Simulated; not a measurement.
# ZnSe: a vibration from a frozen displacement

These are results of DFT r2SCAN, scalar-relativistic, plane waves, PAW, not measurements. Settings: plane waves to 500 eV, k-mesh 8×8×8 (Γ-centred), Gaussian smearing 0.05 eV. No spin polarisation. Energies are free energies at this smearing, counted from the undisturbed cell; pressure is positive in compression.

The starting cell (as given, not relaxed at this level; it stands at -0.1 GPa):

```xyz
2
Lattice="0.0000 2.8338 2.8338 2.8338 0.0000 2.8338 2.8338 2.8338 0.0000" Properties=species:S:1:pos:R:3 pbc="T T T"
Zn    0.0000    0.0000    0.0000
Se    4.2507    4.2507    4.2507
```

Every Zn atom is moved by x along the Cartesian unit vector (0.707, 0.707, 0.000); the cell and all other atoms stay fixed. The cell's volume is 45.51 Å³; the moved atoms weigh 65.380 u together and the others 78.971 u. Some rows repeat others by symmetry and weren't run.

```csv
x (Å),ΔE (meV/cell),total force on the moved atoms along the move (eV/Å),pressure (GPa)
-0.1000,27.56,0.5552,0.1986
-0.0875,21.07,0.4842,0.1342
-0.0750,15.45,0.4138,0.0785
-0.0500,6.85,0.2746,-0.0070
-0.0250,1.71,0.1369,-0.0582
0.0000,0.00,0.0000,-0.0753
0.0250,1.71,-0.1369,-0.0582
0.0500,6.85,-0.2746,-0.0070
0.0750,15.45,-0.4138,0.0785
0.0875,21.07,-0.4842,0.1342
0.1000,27.56,-0.5552,0.1986
```

Q: What frequency belongs to this motion?

A: The force constant is k = −dF/dx = 5.476 eV/Å², from the parabola through x = -0.0250, 0 and 0.0250. In every cell the moved atoms swing against the rest, so the mass is μ = m₁m₂/(m₁ + m₂) = 35.768 u, and ν̃ = 521.5 cm⁻¹ × √(|k|/μ) = 204 cm⁻¹. To first order in x, and within 1 %, the force on every atom lies along the move and, within each of the two groups, in proportion to the atom's mass, so this is itself a mode at the zone centre of this cell, taken without macroscopic field (the transverse frequency in a polar insulator).

Q: How far does the harmonic law reach?

A: At x = -0.100 Å, kx²/2 = 27.38 meV against the computed 27.56 meV (+0.7 %): the well is still close to harmonic there.

Q: The pressure changes with x². What does that say about the frequency under compression?

A: With E = k(V)x²/2, k ∝ V^(−2γ) and x scaling with the cell as V^(1/3), P − P0 = −∂E/∂V = (2γ − 2/3) ΔE/V. At x = 0.0500 Å, V(P − P0) = 45.51 × 0.06823 / 160.2 eV = 19.38 meV and ΔE = 6.85 meV, so γ = 1/3 + V(P − P0)/(2ΔE) = 1.75. This is the Grüneisen parameter of the motion under uniform scaling of the cell: shrinking the cell evenly by 1 % in volume raises the frequency by about 1.75 %.

Timing: 6 of the runs behind this (r2SCAN single point; inputs of 2 atoms) took 5.4 to 12 s of wall time each (median 12 s), on one thread of Intel Xeon Platinum 8259CL (Skylake/Cascade Lake), where recorded. Some hosts were shared, so the times are rough. The program was a development build.
